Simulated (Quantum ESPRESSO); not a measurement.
FeSb2:

```
CELL_PARAMETERS angstrom
5.82300 0.00000 0.00000
0.00000 6.52300 0.00000
0.00000 0.00000 3.19400
ATOMIC_POSITIONS crystal
Sb 0.31180 0.14370 0.50000
Sb 0.68820 0.85630 0.50000
Sb 0.81180 0.35630 0.00000
Sb 0.18820 0.64370 0.00000
Fe 0.50000 0.50000 0.50000
Fe 0.00000 0.00000 0.00000
```

Base run:

| Item | Value |
| --- | --- |
| Program | Quantum ESPRESSO 7.5 |
| Functional | PBEsol |
| Potentials or basis | GBRV 1.5 PBEsol |
| Cutoff | 762 eV |
| Density cutoff | 6095 eV |
| k mesh | 5 × 4 × 8 |
| Occupations | fermi-dirac, width 0.05 eV |
| Spin | collinear spin, ferromagnetic start |
| Starting moments | [0.0, 0.0, 0.0, 0.0, 3.0, 3.0] μB |

Its results: band gap on the k mesh none (metal or under the smearing width); pressure -3.7 GPa; net moment 1.20 μB per cell; site moments Sb -0.03; Fe +0.76 μB; largest force 0.400 eV/Å.

The run is repeated on the same cell with these changes: k mesh from 5 × 4 × 8 to 4 × 3 × 7. What comes out?

Band gap on the k mesh none (metal or under the smearing width); pressure -3.2 GPa; net moment 1.54 μB per cell; site moments Sb -0.04; Fe +0.96 μB; largest force 0.415 eV/Å.

Caveats: only a ferromagnetic start was run, and an antiferromagnetic order may lie lower in energy.

Not every run made on this cell is shown here.

Wall times with 6 atoms in the input: PBEsol band structure, 11 min on 2 MPI ranks of Intel Xeon Platinum 8488C (Sapphire Rapids); PBEsol single point, 12 min on 2 MPI ranks of Arm Neoverse V1. This isn't a like-for-like benchmark. The hosts were shared with other jobs, which can slow a run.
